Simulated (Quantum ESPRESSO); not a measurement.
# TlBr (Pm-3m) in Quantum ESPRESSO: a series of runs

The runs below take TlBr through single point, equation of state, with AM05.

All numbers are computed with Quantum ESPRESSO 7.5; they aren't measurements. Logs are shortened: lines on timing, memory, paths and dates and some standing lists are left out, and cuts for length are marked.

**1. The crystal as given**

Symmetry: Pm-3m, No. 221, cubic system. The conventional cell has a = 3.980 Å, b = 3.980 Å, c = 3.980 Å, α = 90.00°, β = 90.00°, γ = 90.00°. Tl (site symmetry m-3m) has 8 Br at 3.45 Å as nearest neighbours. Br (site symmetry m-3m) has 8 Tl at 3.45 Å as nearest neighbours.

**2. Single point, AM05, spin-orbit coupling, no magnetisation, 29.63 Å³/atom**

Input file pw.in:

```
&CONTROL
  calculation = 'scf'
  prefix = 'pwscf'
  outdir = './tmp'
  pseudo_dir = './pseudo'
  tprnfor = .true.
  tstress = .true.
  disk_io = 'nowf'
/
&SYSTEM
  ibrav = 0
  nat = 2
  ntyp = 2
  ecutwfc = 62
  nbnd = 32
  input_dft = 'XC-000I-000I-120L-135L-000I-000I'
  occupations = 'smearing'
  smearing = 'fd'
  degauss = 0.00367493
  noncolin = .true.
  lspinorb = .true.
/
&ELECTRONS
  conv_thr = 4d-10
  electron_maxstep = 120
  mixing_beta = 0.5
/
ATOMIC_SPECIES
Tl   204.3800 Tl.upf
Br    79.9040 Br.upf
CELL_PARAMETERS angstrom
   3.8987527127    0.0000000000    0.0000000000
   0.0000000000    3.8987527127    0.0000000000
   0.0000000000    0.0000000000    3.8987527127
ATOMIC_POSITIONS crystal
Tl     0.0000000000    0.0000000000    0.0000000000
Br     0.5000000000    0.5000000000    0.5000000000
K_POINTS automatic
7 7 7 0 0 0
```

Potentials or basis: PseudoDojo 0.4 FR PBE standard.

Launch:

```bash
OMP_NUM_THREADS=1 pw.x -in pw.in > pw.out
```

pw.out:

```text
This program is part of the open-source Quantum ESPRESSO suite
     for quantum simulation of materials; please cite
         "P. Giannozzi et al., J. Phys.:Condens. Matter 21 395502 (2009);
         "P. Giannozzi et al., J. Phys.:Condens. Matter 29 465901 (2017);
         "P. Giannozzi et al., J. Chem. Phys. 152 154105 (2020);
     in publications or presentations arising from this work. More details at

     IMPORTANT: XC functional enforced from input :
     Exchange-correlation= XC-000I-000I-120L-135L-000I-000I
                           (   0   0 120 135   0   0   0)
     Any further DFT definition will be discarded
     Please, verify this is what you really want

     Message from routine setup:
     using ibrav=0 with symmetry is DISCOURAGED, use correct ibrav instead

     G-vector sticks info
     --------------------
     sticks:   dense  smooth     PW     G-vecs:    dense   smooth      PW
     Sum        1085    1085    305                26193    26193    4139

     Using Slab Decomposition

     bravais-lattice index     =            0
     lattice parameter (alat)  =       7.3676  a.u.
     unit-cell volume          =     399.9205 (a.u.)^3
     number of atoms/cell      =            2
     number of atomic types    =            2
     number of electrons       =        20.00
     number of Kohn-Sham states=           32
     kinetic-energy cutoff     =      62.0000  Ry
     charge density cutoff     =     248.0000  Ry
     scf convergence threshold =      4.0E-10
     mixing beta               =       0.5000
     number of iterations used =            8  plain     mixing
     Exchange-correlation= XC-000I-000I-120L-135L-000I-000I
                           (   0   0 120 135   0   0   0)
     Non magnetic calculation with spin-orbit

     celldm(1)=   7.367575  celldm(2)=   0.000000  celldm(3)=   0.000000
     celldm(4)=   0.000000  celldm(5)=   0.000000  celldm(6)=   0.000000

     crystal axes: (cart. coord. in units of alat)
               a(1) = (   1.000000   0.000000   0.000000 )
               a(2) = (   0.000000   1.000000   0.000000 )
               a(3) = (   0.000000   0.000000   1.000000 )

     reciprocal axes: (cart. coord. in units 2 pi/alat)
               b(1) = (  1.000000  0.000000  0.000000 )
               b(2) = (  0.000000  1.000000  0.000000 )
               b(3) = (  0.000000  0.000000  1.000000 )

     PseudoPot. # 1 for Tl read from file:
     Tl.upf
     Pseudo is Norm-conserving + core correction, Zval = 13.0
     Generated using ONCVPSP code by D. R. Hamann
     Using radial grid of 2130 points, 10 beta functions with:
                l(1) =   0
                l(2) =   0
                l(3) =   1
                l(4) =   1
                l(5) =   1
                l(6) =   1
                l(7) =   2
                l(8) =   2
                l(9) =   2
               l(10) =   2

     PseudoPot. # 2 for Br read from file:
     Br.upf
     Pseudo is Norm-conserving + core correction, Zval =  7.0
     Generated using ONCVPSP code by D. R. Hamann
     Using radial grid of 1110 points, 10 beta functions with:
                l(1) =   0
                l(2) =   0
                l(3) =   1
                l(4) =   1
                l(5) =   1
                l(6) =   1
                l(7) =   2
                l(8) =   2
                l(9) =   2
               l(10) =   2

     atomic species   valence    mass     pseudopotential
     Tl               13.00   204.38000     Tl( 1.00)
     Br                7.00    79.90400     Br( 1.00)

     48 Sym. Ops., with inversion, found

   Cartesian axes

     site n.     atom                  positions (alat units)
         1        Tl     tau(   1) = (   0.0000000   0.0000000   0.0000000  )
         2        Br     tau(   2) = (   0.5000000   0.5000000   0.5000000  )

     number of k points=    20  Fermi-Dirac smearing, width (Ry)=  0.0037
                       cart. coord. in units 2pi/alat
        k(    1) = (   0.0000000   0.0000000   0.0000000), wk =   0.0029155
        k(    2) = (   0.0000000   0.0000000   0.1428571), wk =   0.0174927
        k(    3) = (   0.0000000   0.0000000   0.2857143), wk =   0.0174927
        k(    4) = (   0.0000000   0.0000000   0.4285714), wk =   0.0174927
        k(    5) = (   0.0000000   0.1428571   0.1428571), wk =   0.0349854
        k(    6) = (   0.0000000   0.1428571   0.2857143), wk =   0.0699708
[... 12 lines left out ...]
        k(   19) = (   0.2857143   0.4285714   0.4285714), wk =   0.0699708
        k(   20) = (   0.4285714   0.4285714   0.4285714), wk =   0.0233236

     Dense  grid:    26193 G-vectors     FFT dimensions: (  40,  40,  40)

     WARNING: libxc functional with ID  120 depends
      on external parameters: check the user_guide of
      QE if you need to modify them or to check their
      default values.

     WARNING: libxc functional with ID  135 depends
      on external parameters: check the user_guide of
      QE if you need to modify them or to check their
      default values.

     Initial potential from superposition of free atoms

     starting charge      19.9944, renormalised to      20.0000
     Starting wfcs are   26 randomized atomic wfcs +    6 random wfcs

     Self-consistent Calculation

     iteration #  1     ecut=    62.00 Ry     beta= 0.50
     Davidson diagonalization with overlap
     ethr =  1.00E-02,  avg # of iterations =  5.5

     Threshold (ethr) on eigenvalues was too large:
     Diagonalizing with lowered threshold

     Davidson diagonalization with overlap
     ethr =  2.12E-04,  avg # of iterations =  2.8

     total energy              =    -152.28450867 Ry
     estimated scf accuracy    <       0.04196675 Ry

     iteration #  2     ecut=    62.00 Ry     beta= 0.50
     Davidson diagonalization with overlap
     ethr =  2.10E-04,  avg # of iterations =  2.4
[... 36 lines left out ...]
     total energy              =    -152.29597031 Ry
     estimated scf accuracy    <       0.00000005 Ry

     iteration #  8     ecut=    62.00 Ry     beta= 0.50
     Davidson diagonalization with overlap
     ethr =  2.29E-10,  avg # of iterations =  2.0

     End of self-consistent calculation

          k = 0.0000 0.0000 0.0000 (  3287 PWs)   bands (ev):

    -7.9579  -7.9579  -5.1517  -5.1517  -5.1517  -5.1517  -3.0259  -3.0259
    -3.0259  -3.0259  -2.8818  -2.8818   1.3394   1.3394   4.1810   4.1810
     4.7488   4.7488   4.7488   4.7488  11.9823  11.9823  12.9542  12.9542
    12.9542  12.9542  14.1950  14.1950  14.1950  14.1950  17.8469  17.8469

          k = 0.0000 0.0000 0.1429 (  3295 PWs)   bands (ev):

    -7.9063  -7.9063  -5.1525  -5.1525  -5.1465  -5.1465  -3.0265  -3.0265
    -3.0153  -3.0153  -2.8931  -2.8931   1.1066   1.1066   4.3121   4.3121
     4.8484   4.8484   4.8735   4.8735  11.1603  11.1603  12.7803  12.7803
    13.0775  13.0775  13.8148  13.8148  14.4431  14.4431  18.9206  18.9206
[... 120 lines left out ...]
          k = 0.4286 0.4286 0.4286 (  3292 PWs)   bands (ev):

    -7.3354  -7.3354  -5.1382  -5.1382  -5.1245  -5.1245  -3.0824  -3.0824
    -2.9187  -2.9187  -2.9138  -2.9138   2.9960   2.9960   3.6903   3.6903
     3.9949   3.9949   4.0137   4.0137   7.5441   7.5441   8.5934   8.5934
     9.0264   9.0264  18.2802  18.2802  18.7041  18.7041  18.8371  18.8371

     the Fermi energy is     6.7648 ev

!    total energy              =    -152.29597032 Ry
     estimated scf accuracy    <          3.0E-10 Ry
     smearing contrib. (-TS)   =      -0.00000000 Ry
     internal energy E=F+TS    =    -152.29597032 Ry

     The total energy is F=E-TS. E is the sum of the following terms:
     one-electron contribution =     -27.39411252 Ry
     hartree contribution      =      26.72255328 Ry
     xc contribution           =     -47.86120376 Ry
     ewald contribution        =    -103.76320733 Ry

     convergence has been achieved in   8 iterations

     Forces acting on atoms (cartesian axes, Ry/au):

     atom    1 type  1   force =     0.00000000    0.00000000    0.00000000
     atom    2 type  2   force =     0.00000000    0.00000000    0.00000000

     Total force =     0.000000     Total SCF correction =     0.000000

     Computing stress (Cartesian axis) and pressure

          total   stress  (Ry/bohr**3)                   (kbar)     P=       11.40
   0.00007749   0.00000000   0.00000000           11.40        0.00        0.00
   0.00000000   0.00007749   0.00000000            0.00       11.40        0.00
   0.00000000   0.00000000   0.00007749            0.00        0.00       11.40

=------------------------------------------------------------------------------=
   JOB DONE.
=------------------------------------------------------------------------------=
```

Wall time 49 s (1 thread of Arm Neoverse V2, shared host); peak memory 0.16 GiB.

What came out:

| Quantity | Value |
| --- | --- |
| Free energy | -2072.0922 eV |
| Pressure | 1.1 GPa |
| Band gap on the k mesh | 1.56 eV, indirect (least direct gap 1.97 eV) |

Caveat: the potentials were made for another functional, which shifts forces and pressure; an odd mesh through Γ misses points on the zone boundary, where band edges often lie.

**3. Single point, AM05, spin-orbit coupling, no magnetisation, 30.26 Å³/atom**

pw.in, as its differences from that of step 2:

```diff
@@ -31,5 +31,5 @@
 CELL_PARAMETERS angstrom
-   3.8987527127    0.0000000000    0.0000000000
-   0.0000000000    3.8987527127    0.0000000000
-   0.0000000000    0.0000000000    3.8987527127
+   3.9262096223    0.0000000000    0.0000000000
+   0.0000000000    3.9262096223    0.0000000000
+   0.0000000000    0.0000000000    3.9262096223
 ATOMIC_POSITIONS crystal
```

Potentials or basis: PseudoDojo 0.4 FR PBE standard.

Launch:

```bash
OMP_NUM_THREADS=1 pw.x -in pw.in > pw.out
```

It took 50 s on 1 thread of Arm Neoverse V2, shared host; peak memory 0.17 GiB.

Results (log left out):

| Quantity | Value |
| --- | --- |
| Free energy | -2072.0990 eV |
| Pressure | 0.6 GPa |
| Band gap on the k mesh | 1.63 eV, indirect (least direct gap 2.00 eV) |

Caveat: the potentials were made for another functional, which shifts forces and pressure; an odd mesh through Γ misses points on the zone boundary, where band edges often lie.

**4. Single point, AM05, spin-orbit coupling, no magnetisation, 30.89 Å³/atom**

pw.in, as its differences from that of step 3:

```diff
@@ -31,5 +31,5 @@
 CELL_PARAMETERS angstrom
-   3.9262096223    0.0000000000    0.0000000000
-   0.0000000000    3.9262096223    0.0000000000
-   0.0000000000    0.0000000000    3.9262096223
+   3.9532877857    0.0000000000    0.0000000000
+   0.0000000000    3.9532877857    0.0000000000
+   0.0000000000    0.0000000000    3.9532877857
 ATOMIC_POSITIONS crystal
```

Launch:

```bash
OMP_NUM_THREADS=1 pw.x -in pw.in > pw.out
```

Wall time 51 s (1 thread of Arm Neoverse V2, shared host); peak memory 0.17 GiB.

The run converged. Its results:

| Quantity | Value |
| --- | --- |
| Free energy | -2072.1016 eV |
| Pressure | 0.1 GPa |
| Band gap on the k mesh | 1.70 eV, indirect (least direct gap 2.02 eV) |

Caveat: the potentials were made for another functional, which shifts forces and pressure; an odd mesh through Γ misses points on the zone boundary, where band edges often lie.

**5. Single point, AM05, spin-orbit coupling, no magnetisation, 31.52 Å³/atom**

pw.in, as its differences from that of step 4:

```diff
@@ -31,5 +31,5 @@
 CELL_PARAMETERS angstrom
-   3.9532877857    0.0000000000    0.0000000000
-   0.0000000000    3.9532877857    0.0000000000
-   0.0000000000    0.0000000000    3.9532877857
+   3.9800000000    0.0000000000    0.0000000000
+   0.0000000000    3.9800000000    0.0000000000
+   0.0000000000    0.0000000000    3.9800000000
 ATOMIC_POSITIONS crystal
```

Launch:

```bash
OMP_NUM_THREADS=1 pw.x -in pw.in > pw.out
```

It took 51 s on 1 thread of Arm Neoverse V2, shared host; peak memory 0.17 GiB.

It converged, with:

```
Free energy            : -2072.1006 eV
Pressure               : -0.3 GPa
Band gap on the k mesh : 1.76 eV, indirect (least direct gap 2.05 eV)
```

Caveat: the potentials were made for another functional, which shifts forces and pressure; an odd mesh through Γ misses points on the zone boundary, where band edges often lie.

**6. Single point, AM05, spin-orbit coupling, no magnetisation, 32.15 Å³/atom**

pw.in, as its differences from that of step 5:

```diff
@@ -31,5 +31,5 @@
 CELL_PARAMETERS angstrom
-   3.9800000000    0.0000000000    0.0000000000
-   0.0000000000    3.9800000000    0.0000000000
-   0.0000000000    0.0000000000    3.9800000000
+   4.0063583840    0.0000000000    0.0000000000
+   0.0000000000    4.0063583840    0.0000000000
+   0.0000000000    0.0000000000    4.0063583840
 ATOMIC_POSITIONS crystal
```

Potentials or basis: PseudoDojo 0.4 FR PBE standard.

Launch:

```bash
OMP_NUM_THREADS=1 pw.x -in pw.in > pw.out
```

Wall time 52 s (1 thread of Arm Neoverse V2, shared host); peak memory 0.18 GiB.

Results (log left out):

```
Free energy            : -2072.0964 eV
Pressure               : -0.7 GPa
Band gap on the k mesh : 1.82 eV, indirect (least direct gap 2.08 eV)
```

Caveat: the potentials were made for another functional, which shifts forces and pressure; an odd mesh through Γ misses points on the zone boundary, where band edges often lie.

**7. Single point, AM05, spin-orbit coupling, no magnetisation, 32.78 Å³/atom**

pw.in, as its differences from that of step 6:

```diff
@@ -31,5 +31,5 @@
 CELL_PARAMETERS angstrom
-   4.0063583840    0.0000000000    0.0000000000
-   0.0000000000    4.0063583840    0.0000000000
-   0.0000000000    0.0000000000    4.0063583840
+   4.0323744272    0.0000000000    0.0000000000
+   0.0000000000    4.0323744272    0.0000000000
+   0.0000000000    0.0000000000    4.0323744272
 ATOMIC_POSITIONS crystal
```

Launch:

```bash
OMP_NUM_THREADS=1 pw.x -in pw.in > pw.out
```

It took 53 s on 1 thread of Arm Neoverse V2, shared host; peak memory 0.18 GiB.

Results (log left out):

| Quantity | Value |
| --- | --- |
| Free energy | -2072.0894 eV |
| Pressure | -1.1 GPa |
| Band gap on the k mesh | 1.87 eV, indirect (least direct gap 2.10 eV) |

Caveat: the potentials were made for another functional, which shifts forces and pressure; an odd mesh through Γ misses points on the zone boundary, where band edges often lie.

**8. Single point, AM05, spin-orbit coupling, no magnetisation, 33.41 Å³/atom**

pw.in, as its differences from that of step 7:

```diff
@@ -31,5 +31,5 @@
 CELL_PARAMETERS angstrom
-   4.0323744272    0.0000000000    0.0000000000
-   0.0000000000    4.0323744272    0.0000000000
-   0.0000000000    0.0000000000    4.0323744272
+   4.0580590332    0.0000000000    0.0000000000
+   0.0000000000    4.0580590332    0.0000000000
+   0.0000000000    0.0000000000    4.0580590332
 ATOMIC_POSITIONS crystal
```

Launch:

```bash
OMP_NUM_THREADS=1 pw.x -in pw.in > pw.out
```

Run time: 53 s. Hardware: 1 thread of Arm Neoverse V2, shared host; peak memory 0.18 GiB.

Results (log left out):

```
Free energy            : -2072.0799 eV
Pressure               : -1.4 GPa
Band gap on the k mesh : 1.92 eV, indirect (least direct gap 2.12 eV)
```

Caveat: the potentials were made for another functional, which shifts forces and pressure; an odd mesh through Γ misses points on the zone boundary, where band edges often lie.

**9. Equation of state, AM05, spin-orbit coupling, no magnetisation**

Potentials or basis: PseudoDojo 0.4 FR PBE standard.

No new run: the results of the series are fitted here.

What came out:

```
Equilibrium volume                      : 31.02 Å³/atom
Bulk modulus                            : 22 GPa
Pressure derivative of the bulk modulus : 5.3
```

Energy against volume, from the lowest point:
```csv
volume (Å³/atom),energy (meV/atom)
29.631,4.69
30.262,1.31
30.892,0.00
31.522,0.51
32.153,2.62
32.783,6.13
33.414,10.88
```

Caveat: the potentials were made for another functional, which shifts forces and pressure.
